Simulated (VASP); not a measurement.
The system is Si.

```
Si
1.0
     0.00000    2.71356    2.71356
     2.71356    0.00000    2.71356
     2.71356    2.71356    0.00000
Si
2
Direct
  0.75000 0.75000 0.75000
  0.50000 0.50000 0.50000
```

```yaml
Program: VASP 6.6.1
Task: relaxation of cell and atoms
Functional: RPBE
Potentials_or_basis: VASP PAW PBE potentials, release 64 (Si)
Cutoff: 600 eV
k_mesh: 10 × 10 × 10
Occupations: gaussian, width 0.03 eV
Spin: no spin polarisation
```

At the start: pressure 3.6 GPa; volume 19.98 Å³/atom.

Problem. Where does the relaxation end?

Solution. Over 3 steps the energy falls by 8.5 meV/atom and the volume is 20.77 Å³/atom (+3.9 %); space group Fd-3m (No. 227, to 0.05 Å).

The path:
```tsv
step	energy change (eV)	largest force (eV/Å)	pressure (GPa)	volume (Å³)
1	0.0000	0.0000	3.59	39.96
2	-0.0099	0.0000	-2.06	42.61
3	-0.0170	0.0000	0.00	41.54
```

Final structure:
```
CELL_PARAMETERS angstrom
0.00000 2.74872 2.74872
2.74872 0.00000 2.74872
2.74872 2.74872 0.00000
ATOMIC_POSITIONS crystal
Si 0.75000 0.75000 0.75000
Si 0.50000 0.50000 0.50000
```

Caveat: the PAW data sets were made with another functional, which shifts forces and pressure a little.

The RPBE cell relaxation behind this (2 atoms in its input) took 55 s of wall time on one MPI rank of Intel Xeon Platinum 8175M (Skylake/Cascade Lake). The command was `mpirun -np 1 vasp_std > vasp.out`. The host was shared with other jobs, which can slow a run.
